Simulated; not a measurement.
# YSe: further runs on the relaxed cell

The task here is to estimate one member of a computed series from the others.

Computed with an electronic-structure code (DFT PBEsol, scalar-relativistic, plane waves, PAW, unless a step's input says otherwise).

1 further run of the same task is left out (set aside as unsound or not needed).

**The starting structure**

It takes space group Fm-3m (No. 225, cubic). The conventional cell has a = 5.689 Å, b = 5.689 Å, c = 5.689 Å, α = 90.00°, β = 90.00°, γ = 90.00°. Y (site symmetry m-3m) is surrounded by 6 Se at 2.84 Å. Se (site symmetry m-3m) is surrounded by 6 Y at 2.84 Å.

As a file:

```
CELL_PARAMETERS angstrom
0.00000 2.84449 2.84449
2.84449 0.00000 2.84449
2.84449 2.84449 0.00000
ATOMIC_POSITIONS crystal
Y 0.00000 0.00000 0.00000
Se 0.50000 0.50000 0.50000
```

This cell was relaxed beforehand with the same method: volume 23.02 Å³/atom, gap on the mesh none (metal).

The first run:

input.yaml

```yaml
crystal:
  lattice:
    - [0.0, 2.84448924, 2.84448924]
    - [2.84448924, 0.0, 2.84448924]
    - [2.84448924, 2.84448924, 0.0]
  atoms:
    - { symbol: "Y", position: [0.0, 0.0, 0.0] }
    - { symbol: Se, position: [0.5, 0.5, 0.5] }
basis:
  ecutwfc: 420
kpoints:
  mp_grid: { grid: [12, 12, 12] }
  band_path:
    path:
      - [[0.0, 0.0, 0.0], [0.5, 0.0, 0.5], [0.625, 0.25, 0.625]]
      - [[0.375, 0.375, 0.75], [0.0, 0.0, 0.0], [0.5, 0.5, 0.5], [0.5, 0.25, 0.75], [0.5, 0.0, 0.5]]
    npoints: 14
hamiltonian:
  xc: pbesol
scf:
  occupations: { method: gaussian, width: 0.1 }
  n_extra_bands: 6
output:
  forces: true
  stress: true
  eigenvalues: true
  populations: true
  dos: { projected: true, de: 0.02, nscf_kmesh: { grid: [18, 18, 18] } }
  bader: true
  write_density: true
  write_potential: true
  elf: true
  volumetric_format: npy
```

Launch:

```bash
> dft run input.yaml --threads 1 --pin off --max-ram 2560MiB --backend cpu --events-out ev --progress --plain --runs-dir out
```

Among the steps run: Bands, states and charges; The cell as listed, for comparison; The cell scaled to 0.97 of its volume; The cell scaled to 1.03 of its volume; Volume × 0.94; The cell scaled to 1.06 of its volume; Point at V/V0 = 0.91; Point at V/V0 = 1.10; Point at V/V0 = 0.88.

One table of the session follows, with a row left open; its other results are not shown here.

It belongs to the step «Fit of the equation of state». 

| volume (Å³/atom) | energy above the lowest point (meV/atom) | pressure (GPa) |
| --- | --- | --- |
| 20.253 | 113.2 | 14.74 |
| 20.944 | 60.0 | 10.11 |
| 21.634 | 25.1 | 6.19 |
| 22.325 | 5.9 | 2.85 |
| 23.015 | 0.0 | 0.01 |
| 23.706 | 5.4 | -2.40 |
| 24.396 | ? | ? |
| 25.317 | 52.8 | -6.72 |

Estimate the missing values for volume (Å³/atom) = 24.396.

Worked estimate for «energy above the lowest point (meV/atom)». A straight line through the neighbours (23.706, 5.4) and (25.317, 52.8) gives 5.4 + (52.8 − 5.4) × (24.396 − 23.706) / (25.317 − 23.706) = 25.7; a parabola fitted to 3 rows on both sides gives 19.7.

The run gave: energy above the lowest point (meV/atom): 20.3; pressure (GPa): -4.46. In «energy above the lowest point (meV/atom)» the line misses by +5.4 and the parabola by -0.6.

To keep in mind: The final runs have no spin polarisation, so a magnetic state may lie lower.

Wall times with 2 atoms in the input, where recorded: PBEsol single point (9 runs), 3.1 to 22 s each; PBEsol cell relaxation, 20 s. They ran on one thread of Arm Neoverse V1. The times give a sense of scale, and aren't a controlled comparison. The hosts were shared, and the program was a development build.
